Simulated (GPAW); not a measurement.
Crystal: NbCo3.

```
Nb Co
1.0
     3.61448    0.00000    0.00000
     0.00000    3.61448    0.00000
     0.00000    0.00000    3.61448
Nb Co
1 3
Cartesian
  0.0000 0.0000 0.0000
  0.0000 1.8072 1.8072
  1.8072 0.0000 1.8072
  1.8072 1.8072 0.0000
```

The cell comes from a database or a generator and needn't be the stable form of this composition.

Base run:

```yaml
Program: GPAW 26.7.0
Functional: PBEsol
Potentials_or_basis: PAW data sets generated in the run's folder for this functional
Cutoff: 600 eV
Basis: pw
k_mesh: 7 × 7 × 7
Occupations: fermi-dirac, width 0.05 eV
Spin: collinear spin, ferromagnetic start
Starting_moments: "[0.0, 2.0, 2.0, 2.0] μB"
Hubbard_terms: Co d U = 6 eV
```

Its results: pressure 38.5 GPa; net moment 6.13 μB per cell; site moments Nb +0.17; Co +1.96 μB.

Task: The run is repeated on the same cell with these changes: hubbard terms from Co d U = 6 eV to Co d U = 8 eV. What comes out?

Result: Pressure 43.9 GPa; net moment 6.19 μB per cell; site moments Nb +0.12; Co +2.00 μB.

Caveats: the pressure on the cell as given is tens of GPa; the U is typed as a test and isn't derived for this compound.

Of two timed runs behind this (PBEsol+U band structure; inputs of 4 atoms), the shorter needed 5.9 min of wall time and the longer 8.7 min, on one thread of Arm Neoverse V1. The hosts were shared with other jobs, which can slow a run.
